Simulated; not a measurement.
Crystal: YbAs.

```
Yb As
1.0
     0.00000    2.84900    2.84900
     2.84900    0.00000    2.84900
     2.84900    2.84900    0.00000
Yb As
1 1
Direct
  0.00000 0.00000 0.00000
  0.50000 0.50000 0.50000
```

Base run:

```yaml
Program: an electronic-structure code
Functional: PBE
Potentials_or_basis: built-in PAW
Cutoff: "420 eV (not typed: the program's choice for these potentials)"
k_mesh: 8 × 8 × 8
Occupations: fermi-dirac, width 0.05 eV
Spin: collinear spin, ferromagnetic start
Starting_moments: "[1.0, 0.0] μB"
```

Its results: band gap on the k mesh none (metal or under the smearing width); pressure 3.7 GPa; net moment 0.00 μB per cell.

Problem. The run is repeated on the same cell with these changes: functional from PBE to LDA. What comes out?

Solution. Band gap on the k mesh none (metal or under the smearing width); pressure -2.6 GPa; net moment 0.00 μB per cell.

LDA binds more tightly than PBE, so the same cell stands under less pressure.

Caveats: spin-orbit coupling is left out, which moves the levels of the heavy elements; without U or exact exchange the f levels are misplaced, which can close gaps and shift moments and volumes; the starting moments weren't kept; the PAW data sets come from PBE, with cores solved anew for the run's functional, which leaves a small shift of forces and pressure (some runs).

Wall time of the runs with 2 atoms in the input: LDA band structure, 14 s; PBE band structure, 24 s. They ran on 2 threads of Intel Xeon Platinum 8488C (Sapphire Rapids). Launch command: `dft run input.yaml --threads 2 --pin off --max-ram 5632MiB --backend cpu --events-out ev --progress --plain --runs-dir out`. This isn't a like-for-like benchmark. The hosts were shared, and the program was a development build.
